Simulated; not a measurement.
# AlH₃O₃, one structure, two calculations

Cell: a Materials Project structure (computed, not necessarily an observed phase), atoms as given.

Space group P-1 (No. 2); a = 5.0597, b = 6.2853, c = 7.0381 Å, α = 83.38°, β = 80.89°, γ = 81.41°.

```
site  Wyckoff  site symmetry       x       y       z
 Al1       2i              1  0.0192  0.6651  0.3363
 Al2       2i              1  0.5303  0.8352  0.1658
  H5       2i              1  0.8803  0.9211  0.8787
  H6       2i              1  0.3600  0.5200  0.1133
  H8       2i              1  0.2192  0.2675  0.3219
  H9       2i              1  0.2350  0.9717  0.6219
 H11       2i              1  0.4044  0.6941  0.4990
 H14       2i              1  0.2062  0.5407  0.8733
 O17       2i              1  0.6994  0.1991  0.5834
 O18       2i              1  0.1782  0.3783  0.4140
 O19       2i              1  0.7541  0.5712  0.2171
 O21       2i              1  0.2710  0.6684  0.0945
 O24       2i              1  0.8125  0.9372  0.2686
 O26       2i              1  0.3108  0.1028  0.1014
```

One atom of each set is listed.

First run. Method: Kohn–Sham DFT, PBE, plane waves and PAW, scalar-relativistic, 420 eV cutoff, Γ-centred 5×4×4 k-points, Fermi–Dirac smearing 0.02 eV.

```
site  V_zz (10²¹ V/m²)     η
 Al1             -0.24  0.99
 Al2             -0.69  0.76
  H5              3.51  0.02
  H6              3.96  0.03
  H8              3.56  0.05
  H9              3.29  0.04
 H11              3.78  0.00
 H14              3.66  0.07
 O17             10.89  0.30
 O18             11.36  0.54
 O19             11.82  0.55
 O21             11.71  0.25
 O24              9.98  0.54
 O26             10.48  0.38
```

Second run. The same atoms and settings, except that the functional is r2SCAN and the cutoff is 500 eV.

Question: What does the second run give?

Answer: 

```
site   V_zz     η  change of V_zz
 Al1  -0.24  0.79            0.00
 Al2  -0.67  0.75           +0.02
  H5   3.42  0.02           -0.09
  H6   3.88  0.03           -0.08
  H8   3.48  0.06           -0.08
  H9   3.20  0.05           -0.09
 H11   3.70  0.01           -0.08
 H14   3.57  0.07           -0.09
 O17  11.39  0.29           +0.50
 O18  11.74  0.51           +0.38
 O19  12.20  0.52           +0.38
 O21  12.29  0.25           +0.58
 O24  10.36  0.52           +0.38
 O26  10.94  0.37           +0.46
```

The largest change of V_zz is on O21, from 11.71 to 12.29. In per cent, |V_zz| changes by -2 on Al, -3 to -2 on H, +3 to +5 on O (all sites that start above 0.5). Where |V_zz| stays above 0.1, η moves most on Al1, from 0.99 to 0.79.

For the second run: At this cell the r2SCAN pressure is -5 GPa, so with r2SCAN the cell would shrink if it were relaxed. The entry's cell may itself be off. The largest force is 0.5 eV/Å, so the atoms aren't at the calculated equilibrium and relaxing them would move these values. With these PAW files V_zz is typically within 2 to 3 % of all-electron values, but misses above 10 % occur on Al.

Of two timed runs behind this (inputs of 28 atoms), the shorter needed 64 s of wall time and the longer 2 min, on one thread of Intel Xeon Platinum 8259CL (Skylake/Cascade Lake). Launch command: `dft run input.yaml --threads 1 --pin off --max-ram 2560MiB --backend cpu --events-out ev --progress --plain --runs-dir out`. The hosts were shared, and the program was a development build.
